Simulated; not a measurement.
**YSi₂ from LDA upwards**

The starting cell is an entry of the Crystallography Open Database (1962):

```
CELL_PARAMETERS angstrom
3.85000 0.00000 0.00000
-1.92500 3.33420 0.00000
0.00000 0.00000 4.14000
ATOMIC_POSITIONS crystal
Y 0.00000 0.00000 0.00000
Si 0.33333 0.66667 0.50000
Si 0.66667 0.33333 0.50000
```

Atoms and cell were relaxed at zero pressure with plane-wave PAW DFT (one set of PAW datasets, made under PBE, for all functionals; 420 eV, r2SCAN 500 eV; 9×9×8 Γ-centred mesh, fermi-dirac occupations of width 0.100 eV; no spin polarisation, no spin-orbit coupling, no dispersion correction), keeping the symmetry (P6/mmm, No. 191).

Q: Which functional gives the smallest cell, and how wide is the spread?

A: The relaxed conventional cells:

```tsv
functional	a (Å)	c (Å)	volume (Å³/atom)
LDA	4.042	3.849	18.15
PBEsol	4.075	3.878	18.59
PBE	4.110	3.942	19.23
r2SCAN	4.072	3.993	19.12
the entry	3.850	4.140	17.71
```

LDA gives the smallest volume and PBE the largest, 5.9 % more, the usual order, since LDA overbinds and PBE's gradient terms loosen the lattice. Against the entry's volume: LDA +2.5 %, PBEsol +4.9 %, PBE +8.5 %, r2SCAN +7.9 %. No verdict is drawn from this: the entry is old or was flagged in a check, so the entry may be off as well as the functionals.

Caveats: each relaxation keeps the start's symmetry, so a distorted cell may lie lower; computed cells are at 0 K with fixed nuclei, while the entry holds thermal expansion, often some tenths of a per cent in volume and more in soft crystals; the relaxed cell lies far from the entry, by an error of the functional or of the entry.

Timing: 5 timed runs behind this (inputs of 3 atoms) took 3 to 7.1 s of wall time each (median 3.1 s), on 2 threads of AMD EPYC 9R45 (Zen 5). Launch command: `dft run input.yaml --threads 2 --pin off --max-ram 5632MiB --backend cpu --events-out ev --progress --plain --runs-dir out`. The hosts were shared with other jobs. The program was a development build.
